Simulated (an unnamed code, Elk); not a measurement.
## Core levels of MgSc

```xyz
2
Lattice="3.5965 0.0000 0.0000 0.0000 3.5965 0.0000 0.0000 0.0000 3.5965" Properties=species:S:1:pos:R:3 pbc="T T T"
Mg    0.0000    0.0000    0.0000
Sc    1.7982    1.7982    1.7982
```

Atom numbers follow the list: Mg1, Sc2.

Structure from Materials Project entry mp-1174 (possibly hypothetical), not relaxed further.

Spin polarisation is left out, and whether a magnetic state lies lower isn't shown here.

Computed with DFT, PBE, all-electron APW+lo, Dirac cores, scalar-relativistic bands (Elk 11.2.3 with local patches).

Numerical set-up: a Γ-centred 8×8×8 k mesh, Fermi–Dirac smearing of 0.0272 eV, R·Kmax = 8 on the mean sphere radius, lmax = 10, no spin polarisation; Elk's stock basis has no local orbital for empty d or f shells, so empty levels can lie too high; the unnamed code's LAPW agrees with Elk's plain run of this crystal in finding no gap (where the two part, Elk's levels and gaps are left out).

Levels are Kohn–Sham eigenvalues in eV below the Fermi level. Cores are solved by the Dirac equation on point nuclei, without Breit or QED terms; the bands are scalar-relativistic. These are initial-state values: measured binding energies are usually larger (except deep s levels of the heaviest atoms), while splittings and shifts carry over better.

Mg1 (sphere radius 2.20 bohr, 10.53 e inside): 1s 1254.55

(1) List the core levels of Sc2.

Shifts from these values (positive: deeper below the Fermi level) under changes of the run:

| change | Mg1 1s (eV) | Sc2 1s (eV) | Sc2 2p3/2 (eV) |
| --- | --- | --- | --- |
| volume scaled by 0.95 | -0.14 | -0.19 | -0.19 |
| functional LDA | ? | -12.30 | ? |

(2) Fill in "Mg1 1s (eV)" for the row "functional LDA".

(3) What belongs in the row "functional LDA", column "Sc2 2p3/2 (eV)"?

Answers

(1) 1s 4391.4, 2s 469.03, 2p1/2 386.06, 2p3/2 381.42.

(2) -6.32.

(3) -0.44.

Wall-clock times with 2 atoms in the input: unnamed code, 5.5 s, on one thread of Arm Neoverse N1 (where recorded). The unnamed code was a development build.
